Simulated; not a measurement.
SrTl3: what symmetry allows forces and stress to be

```
Sr Tl
1.0
     4.74464    0.00000   -0.03545
     0.00000    5.11610    0.00000
    -0.03545    0.00000    4.59760
Sr Tl
1 3
Direct
  0.03362 0.00000 0.03810
  0.94304 0.50000 0.51006
  0.50915 0.00000 0.51370
  0.51419 0.50000 0.93814
```

The calculation used DFT PBE, scalar-relativistic, plane waves, PAW.

Plane waves to 420 eV, a k mesh through Γ of 8×8×8 on the computed 4-atom cell and Gaussian smearing (0.10 eV); no spin polarisation.

This distorted cell has space group Pm, with 2 operations.

Q: Without a calculation: in which directions can each atom feel a force?

A: A force must be left unchanged by every operation that keeps its atom in place, so it lies in the space that those operations leave fixed. Atoms that the group maps onto each other feel forces of one size.
```json
{"atom": "Sr1", "site symmetry": "m", "operations at the site": "2", "equivalent to atom": "1", "allowed force (Cartesian)": "in the plane normal to (0.00, 1.00, 0.00)"}
{"atom": "Tl2", "site symmetry": "m", "operations at the site": "2", "equivalent to atom": "2", "allowed force (Cartesian)": "in the plane normal to (0.00, 1.00, 0.00)"}
{"atom": "Tl3", "site symmetry": "m", "operations at the site": "2", "equivalent to atom": "3", "allowed force (Cartesian)": "in the plane normal to (0.00, 1.00, 0.00)"}
{"atom": "Tl4", "site symmetry": "m", "operations at the site": "2", "equivalent to atom": "4", "allowed force (Cartesian)": "in the plane normal to (0.00, 1.00, 0.00)"}
```

That leaves 8 independent force components of 12, tied by 2 conditions that the forces sum to zero, so 6 remain. A relaxation in this cell that keeps the symmetry moves the atoms in these directions alone.

Q: And the stress tensor?

A: It must be invariant under the point group, which leaves 4 independent components: yz, xy vanish.

Q: Do the computed values obey this?

A: Yes. Forces (eV/Å):
```
Sr1 -0.345  0.000 -0.394
Tl2  1.026  0.000 -0.641
Tl3  0.071  0.000 -0.028
Tl4 -0.752  0.000  1.063
```

Stress (GPa, compression positive, xx yy zz yz xz xy): 7.52 4.01 7.88 0.00 -1.27 0.00. The program imposes the same operations on density, forces and stress, so this confirms the analysis and is no independent test of the calculation.

Spin–orbit coupling is left out, which can shift energies with elements as heavy as these.

Time and hardware: the PBE single point behind this (4 atoms in its input) needed 42 s (wall time) on one thread (processor not recorded). The program was a development build.
